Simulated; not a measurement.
# In₂HgTe₄: the gap from level to level

A database entry relaxed whole under r2SCAN at zero pressure (I-4, No. 82):

```
CELL_PARAMETERS angstrom
-3.17651 3.17651 6.29095
3.17651 -3.17651 6.29095
3.17651 3.17651 -6.29095
ATOMIC_POSITIONS crystal
In 0.75000 0.25000 0.50000
In 0.50000 0.50000 0.00000
Hg 0.00000 0.00000 0.00000
Te 0.36794 0.41108 0.50540
Te 0.58892 0.09432 0.95686
Te 0.90568 0.86254 0.49460
Te 0.13746 0.63206 0.04314
```

Its volume is 36.27 Å³ an atom, +7.3 % against the entry's 33.81, which is old or was flagged in a check.

Single points on this cell with plane-wave PAW DFT (r2SCAN 500 eV, hybrids 420 eV; fermi-dirac occupations of width 0.020 eV; no moments): r2SCAN on a 6×6×6 Γ-centred mesh; r2SCAN with spin-orbit coupling on a 4×4×4 Γ-centred mesh; HSE06 on a 4×4×4 Γ-centred mesh; PBE0 on a 4×4×4 Γ-centred mesh.

Q: How do gap, pressure and charges move from level to level?

A: The runs give:

```csv
level,"gap (eV), or kind",pressure (GPa),Bader charge of In (e),Bader charge of Hg (e),Bader charge of Te (e)
r2SCAN,0.96,0.0,+0.81,+0.16,-0.45
r2SCAN with spin-orbit coupling,0.70,-0.1,+0.80,+0.13,-0.44
HSE06,1.28,-0.3,+0.83,+0.19,-0.47
PBE0,1.86,-0.4,+0.84,+0.20,-0.47
```

Under r2SCAN the gap is 0.96 eV, over mesh and band path. HSE06 moves it by +0.32 eV and PBE0 by +0.89 eV; PBE0 keeps its exact exchange at long range, which widens the gap over HSE06's by 0.58 eV on their common mesh. Spin-orbit coupling moves the r2SCAN gap by -0.26 eV, which the hybrid values lack.

Caveats: the relaxation kept the start's symmetry; HSE06 is read on its mesh and at the zone's corners, PBE0 on its mesh alone; the relaxed cell lies far from the entry, by an error of the functional or of the entry; hybrid pressures are good to a few tenths of a GPa; pressure is positive in compression.

Time and hardware: 5 timed runs behind this (inputs of 7 atoms) needed 2.1 to 9.9 min of wall time each (median 4.7 min), on 2 threads of Intel Xeon Platinum 8488C (Sapphire Rapids). Launch command: `dft run input.yaml --threads 2 --pin off --max-ram 5632MiB --backend cpu --events-out ev --progress --plain --runs-dir out`. The hosts were shared, and the program was a development build.
